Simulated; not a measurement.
# Two inputs for TiZn2O4

Cell: a computed structure from the Materials Project (it need not be an observed phase), taken as it stands.

Space group Imma (No. 74); a = 5.9719, b = 6.0238, c = 8.7409 Å.

| site | Wyckoff | site symmetry | x | y | z |
| --- | --- | --- | --- | --- | --- |
| Ti | 4b | 2/m.. | 0.0000 | 0.5000 | 0.5000 |
| Zn3 | 4e | mm2 | 0.0000 | 0.2500 | 0.1390 |
| Zn4 | 4d | .2/m. | 0.2500 | 0.7500 | 0.2500 |
| O7 | 8h | m.. | 0.0000 | 0.5137 | 0.2753 |
| O9 | 8i | .m. | 0.7770 | 0.7500 | 0.5041 |

One atom of each set is listed; the run and its k-mesh use a cell of 14 atoms with edges of 6.09, 6.09, 6.09 Å.

Reference run. Level of theory: DFT, PBE, plane waves and PAW, scalar-relativistic, 420 eV cutoff, Γ-centred 5×5×5 k-points, Fermi–Dirac smearing 0.02 eV.

(1) The input is changed as follows: `total_charge`: not typed → 1. What happens to V_zz (10²¹ V/m²) and η?

Results:

(1) 

```csv
site,V_zz reference,η reference,V_zz changed,η changed
Ti,-3.52,0.58,-2.82,0.82
Zn3,1.52,0.39,1.32,0.46
Zn4,5.33,0.12,2.32,0.28
O7,3.07,0.52,-4.20,0.11
O9,3.67,0.33,3.02,0.28
```

The largest change of V_zz along a kept axis is on Zn4, from 5.33 to 2.32. In per cent, |V_zz| changes by -20 on Ti, -56 on Zn, -17 on O (all sites that start above 2, bar those whose gradient vanishes or changes sign or whose main axis turns by over 40°). Where |V_zz| stays above 0.1 and the axes keep their order, η moves most on Ti, from 0.58 to 0.82. On O9 V_xx and V_yy change places (or their axes turn by over 50°), so the two values of η hide a larger change. On O7 the largest principal value lies along another axis in the second run, so the two V_zz can't be compared directly. The changed cell holds a charge of +1 on a uniform background, so it isn't the neutral crystal. It has an odd number of electrons and no spin polarisation, so the extra carrier is shared by both spins and spread out, where a real one carries spin and can localise. At these positions the changed run has forces up to 0.4 eV/Å, so its atoms aren't at their own equilibrium. The gap no longer holds the Fermi energy in the changed run, so its gradients also hang on the k-mesh and the smearing. SCF iterations: 9 and 14.

Time and hardware: of two timed runs behind this (inputs of 14 atoms), the shorter took 58 s of wall time and the longer 70 s, on one thread of Arm Neoverse N1. Launch command: `dft run input.yaml --threads 1 --pin off --max-ram 2560MiB --backend cpu --events-out ev --progress --plain --runs-dir out`. The hosts were shared with other jobs. The program was a development build.
